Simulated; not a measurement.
TaN across functionals

```yaml
crystal:
  lattice:
    - [2.93800, 0.00000, 0.00000]
    - [-1.46900, 2.54438, 0.00000]
    - [0.00000, 0.00000, 2.88300]
  atoms:
    - { symbol: Ta, position: [0.33333, 0.66667, 0.50000] }
    - { symbol: N, position: [0.00000, 0.00000, 0.00000] }
```

Atom numbers follow the list: Ta1, N2.

Conventional cell: a = 2.938 Å, b = 2.938 Å, c = 2.883 Å, α = 90.00°, β = 90.00°, γ = 120.00°. Ta (atom 1) has 6 N at 2.23 Å as nearest neighbours. Around N (atom 2) lie 6 Ta at 2.23 Å.

The cell is COD entry 1538016, as deposited and not checked against the literature; nothing was relaxed.

Spin–orbit coupling is left out, though it moves levels of the heavy atoms by tenths of an eV or more.

One fixed cell is solved with several functionals by full-potential LAPW, scalar-relativistically. A positive pressure means that the functional wants a larger cell.

Settings: a Γ-centred 12×12×10 k mesh, Fermi–Dirac smearing of 0.02 eV, basis error target 0.25 meV/atom, no spin polarisation.

(1) One of the runs gave P (GPa) = -0.15, lowest level at Γ above −25 eV, from the valence-band top or, without a gap, the Fermi level (eV) = -20.78. Which setting was it?
A. PBEsol
B. r²SCAN
C. LDA
D. PBE

## Answers

(1) B. The full set:
```tsv
setting	P (GPa)	lowest level at Γ above −25 eV, from the valence-band top or, without a gap, the Fermi level (eV)
PBE	4.84	-20.31
LDA	-11.51	-20.27
PBEsol	-4.78	-20.25
r²SCAN	-0.15	-20.78
```

Timing: 4 timed runs behind this (inputs of 2 atoms) took 33 to 70 s of wall time each, on one thread (processor not recorded). The program was a development build.
